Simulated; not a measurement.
# CrAgS2 under changes of volume

One of the cells (18.080 Å³/atom); the others are scaled copies at fixed shape and fractional positions:

```
Ag Cr S
1.0
     1.74870    1.00961    6.82700
    -1.74870    1.00961    6.82700
     0.00000   -2.01922    6.82700
Ag Cr S
1 1 2
Cartesian
  0.0000 0.0000 17.2860
  0.0000 0.0000 0.0000
  0.0000 0.0000 5.4459
  0.0000 0.0000 14.9245
```

- Program: an electronic-structure code
- Functional: LDA
- Potentials or basis: all-electron LAPW, scalar-relativistic
- Cutoff: 266 eV (chosen from the basis error)
- Basis error allowed: 0.002 eV/atom
- k mesh: 9 × 9 × 9
- Occupations: fermi-dirac, width 0.05 eV
- Spin: collinear spin, ferromagnetic start
- Starting moments: [0.0, 3.0, 0.0, 0.0] μB

```csv
volume (Å³/atom),energy over the lowest point (meV/atom),pressure (GPa),gap on the mesh (eV),largest force (eV/Å)
16.995,0.00,-1.5,0.19,0.560
17.357,5.69,-3.6,0.28,0.537
17.718,15.84,-5.4,0.36,0.588
18.080,29.95,-7.1,0.44,0.636
18.441,47.56,-8.5,0.51,0.680
18.803,68.27,-9.8,0.58,0.722
19.164,?,?,?,?
```

Problem. What does the run at 19.164 Å³/atom give?

Solution. Energy over the lowest point 91.69 meV/atom; pressure -10.9 GPa; gap on the mesh 0.58 eV; largest force 0.761 eV/Å.

Worked out: A Birch-Murnaghan fit of order 3 (a polynomial in V^(-2/3)) to the other rows has its minimum at 16.77 Å³/atom, just outside them, with B0 = V·E''(V) = 112 GPa and B' = 4.7 at fixed shape and positions, which overstates the stiffness. It gives 91.66 meV/atom at 19.164 Å³/atom, against the run's 91.69, and -dE/dV = -10.9 GPa, against -10.9. A straight line through the other rows of the gap, of slope 3.85 eV per unit of ln V, extrapolates to 0.66 eV, against the run's 0.58.

Energies are extrapolated to zero smearing.

Caveats: an odd mesh through Γ misses points on the zone boundary, where band edges often lie; a cell with one magnetic atom can't hold antiferromagnetic order, which such compounds often take. Spin-orbit coupling on Ag is left out.

The runs don't all hold the same shells in valence.

Cost: 7 timed runs behind this (LDA single point; inputs of 4 atoms) took 49 to 62 s of wall time each (median 58 s), on 4 threads of AMD EPYC 7R13 (Zen 3). Launch command: `dft run input.yaml --threads 4 --pin off --max-ram 12288MiB --backend cpu --events-out ev --progress --plain --runs-dir out`. The hosts were shared, and the program was a development build.
